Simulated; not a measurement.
All numbers below come from an electronic-structure code, DFT PBEsol, scalar-relativistic, plane waves, PAW.

Settings: cutoff 420 eV, Γ-centred mesh 14×8×8 on the computed 4-atom cell, Gaussian smearing of 0.10 eV; no spin polarisation.

```yaml
crystal:
  lattice:
    - [3.19320, 0.00000, 0.00000]
    - [0.00000, 4.79567, -0.19741]
    - [0.00000, -0.20785, 5.39832]
  atoms:
    - { symbol: Mg, position: [0.00000, 0.03162, 0.67707] }
    - { symbol: Mg, position: [0.00000, 0.48741, 0.32233] }
    - { symbol: Mg, position: [0.50000, 0.48729, 0.83051] }
    - { symbol: Si, position: [0.50000, 0.99368, 0.17009] }
```

**Question.** Is this geometry at equilibrium? Which atom feels the largest force?

**Answer.** It isn't. Atom 1 (Mg) feels (0.00, -1.02, -0.13) eV/Å, 1.033 eV/Å in size.

**Question.** Give all forces and the stress.

**Answer.**
| atom | Fx | Fy | Fz |
| --- | --- | --- | --- |
| Mg1 | 0.000 | -1.024 | -0.134 |
| Mg2 | 0.000 | 0.134 | -0.167 |
| Mg3 | 0.000 | 0.962 | 0.362 |
| Si4 | 0.000 | -0.073 | -0.061 |
Stress (GPa, compression positive):
```
-1.69  0.00  0.00
 0.00  0.10  1.07
 0.00  1.07 -3.51
```

Time and hardware: the PBEsol single point behind this (4 atoms in its input) took 17 s of wall time on one thread (processor not recorded). Command: `dft run input.yaml --threads 1 --pin off --max-ram 1331MiB --backend cpu --events-out ev --progress --plain --runs-dir out`. The program was a development build.
